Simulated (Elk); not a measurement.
**PrZn: levels along high-symmetry lines**

```
CELL_PARAMETERS angstrom
3.70290 0.00000 0.00000
0.00000 3.70290 0.00000
0.00000 0.00000 3.70290
ATOMIC_POSITIONS crystal
Pr 0.00000 0.00000 0.00000
Zn 0.50000 0.50000 0.50000
```

Atom numbers follow the list: Pr1, Zn2.

Structure from Materials Project entry mp-460 (possibly hypothetical), not relaxed further.

Semilocal functionals without a Hubbard term describe localised f shells poorly; where the shell is localised, the real material differs.

Runs of this kind can end on a higher state of the open shell or of the magnetic order, so this needn't be the ground state of the method.

Spin–orbit coupling is left out, though it moves levels of the heavy atoms by tenths of an eV or more.

The calculation used DFT, PBE, all-electron APW+lo, Dirac cores, scalar-relativistic bands (Elk 11.2.3 with local patches).

Settings: a Γ-centred 9×9×9 k mesh, Fermi–Dirac smearing of 0.0272 eV, R·Kmax = 8 on the mean sphere radius, lmax = 10, spin-polarised from start moments Pr1 up, ending with a cell moment of 2.79 μB; no run of a second program bears this one out, and levels, gaps and moments can depend on Elk's basis and start.

Points in fractions of the reciprocal vectors of this cell: Γ (0, 0, 0), X (0, 0.5, 0), M (0.5, 0.5, 0), R (0.5, 0.5, 0.5). The path joins them by straight lines in the order Γ–X–M–Γ–R–X–R–M; legs that retrace an earlier one aren't tabulated. Energies are in eV from the Fermi level.

Metal or insulator at this level of theory?

No gap opens: metallic or semimetallic.

Tabulate bands 14 to 20 of the spin-up channel, counted from the lowest band of the run, along the path.


```csv
k (1/Å),point,band 14,band 15,band 16,band 17,band 18,band 19,band 20
0.00,Γ,-0.43,-0.43,-0.10,-0.02,0.02,0.03,0.54
0.17,,-0.40,-0.37,-0.11,-0.02,0.00,0.04,0.55
0.34,,-0.43,-0.30,-0.12,-0.08,0.02,0.07,0.55
0.51,,-1.07,-0.16,-0.12,-0.04,0.06,0.11,0.52
0.68,,-2.05,-0.12,-0.02,-0.02,0.13,0.18,0.46
0.85,X,-2.85,-0.12,-0.01,0.05,0.15,0.21,0.43
1.02,,-2.65,-0.14,-0.01,0.01,0.19,0.31,0.38
1.19,,-2.10,-0.19,-0.04,0.00,0.21,0.22,0.59
1.36,,-1.36,-0.24,-0.10,-0.01,0.16,0.24,0.58
1.53,,-0.59,-0.27,-0.15,0.00,0.16,0.26,0.47
1.70,M,-0.28,-0.19,-0.14,0.15,0.17,0.17,0.26
1.90,,-0.68,-0.26,-0.16,0.00,0.16,0.25,0.50
2.10,,-1.19,-0.22,-0.10,0.00,0.14,0.21,0.59
2.30,,-0.90,-0.17,-0.07,-0.03,0.09,0.15,0.59
2.50,,-0.38,-0.15,-0.13,-0.09,0.00,0.09,0.56
2.70,,-0.37,-0.35,-0.10,-0.05,0.01,0.05,0.54
2.90,Γ,-0.43,-0.43,-0.10,-0.02,0.02,0.03,0.54
3.11,,-0.35,-0.35,-0.10,-0.03,-0.01,0.04,0.55
3.32,,-0.18,-0.16,-0.16,-0.06,-0.03,0.05,0.58
3.53,,-0.30,-0.19,-0.15,-0.07,-0.04,-0.01,0.62
3.74,,-0.72,-0.71,-0.31,-0.03,0.00,0.03,0.67
3.95,,-1.40,-1.39,-0.43,-0.02,0.03,0.06,0.70
4.16,,-1.90,-1.89,-0.91,-0.01,0.04,0.07,0.72
4.37,R,-2.08,-2.07,-1.74,0.00,0.04,0.06,0.68
4.57,,-1.93,-1.87,-0.96,-0.01,0.04,0.07,0.72
4.77,,-1.52,-1.41,-0.44,-0.02,0.04,0.06,0.72
4.97,,-1.26,-0.91,-0.27,-0.01,0.02,0.06,0.71
5.17,,-1.87,-0.24,-0.20,-0.02,0.02,0.14,0.68
5.37,,-2.57,-0.15,-0.01,0.00,0.19,0.29,0.41
5.57,X,-2.85,-0.12,-0.01,0.05,0.15,0.21,0.43
6.77,R,-2.08,-2.07,-1.74,0.00,0.04,0.06,0.68
6.98,,-1.84,-1.84,-0.93,0.00,0.02,0.08,0.72
7.19,,-1.20,-1.20,-0.45,0.01,0.03,0.07,0.76
7.40,,-0.44,-0.42,-0.30,0.05,0.07,0.09,0.78
7.61,M,-0.28,-0.19,-0.14,0.15,0.17,0.17,0.26
```

The Elk run behind this (2 atoms in its input) took 4.1 min (wall time) on one thread (processor not recorded).
